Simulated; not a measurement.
The system is MoPt.

```
Pt Mo
1.0
     2.82147    0.00000    0.00000
    -1.41074    2.44347    0.00000
     0.00000    0.00000    4.52709
Pt Mo
1 1
Cartesian
  0.0000 1.6290 2.2635
  1.4107 0.8145 0.0000
```

The cell comes from a database or a generator and needn't be the stable form of this composition.

| Quantity | Value |
| --- | --- |
| Program | unnamed code |
| Task | relaxation of cell and atoms |
| Functional | PBEsol |
| Potentials or basis | all-electron LAPW, scalar-relativistic |
| Basis error allowed | 0.001 eV/atom |
| k mesh | 11 × 11 × 6 |
| Occupations | fermi-dirac, width 0.05 eV |
| Spin | no spin polarisation |

At the start: volume 15.61 Å³/atom.

Question: Where does the relaxation end?

Answer: Over 5 steps the energy falls by 22.2 meV/atom and the volume is 14.98 Å³/atom (-4.0 %); space group P-6m2 (No. 187, to 0.05 Å).

Step by step:
```csv
step,energy change (eV),largest force (eV/Å),volume (Å³)
1,0.0000,0.0000,31.21
2,-0.0432,0.0000,30.16
3,-0.0445,0.0000,29.96
4,-0.0445,0.0000,29.96
5,-0.0445,0.0000,29.96
```

Final structure:
```
Pt Mo
1.0
     2.77851    0.00000    0.00000
    -1.38926    2.40626    0.00000
     0.00000    0.00000    4.48097
Pt Mo
1 1
Direct
  0.33333 0.66667 0.50000
  0.66667 0.33333 0.00000
```

Time and hardware: the PBEsol cell relaxation behind this (2 atoms in its input) took 3.5 min on one thread of Arm Neoverse V2, with a peak memory of 0.42 GiB. Launch command: `dft run input.yaml --threads 1 --pin off --max-ram 3072MiB --backend cpu --events-out ev --progress --plain --runs-dir out`. The host was shared, and the program was a development build.
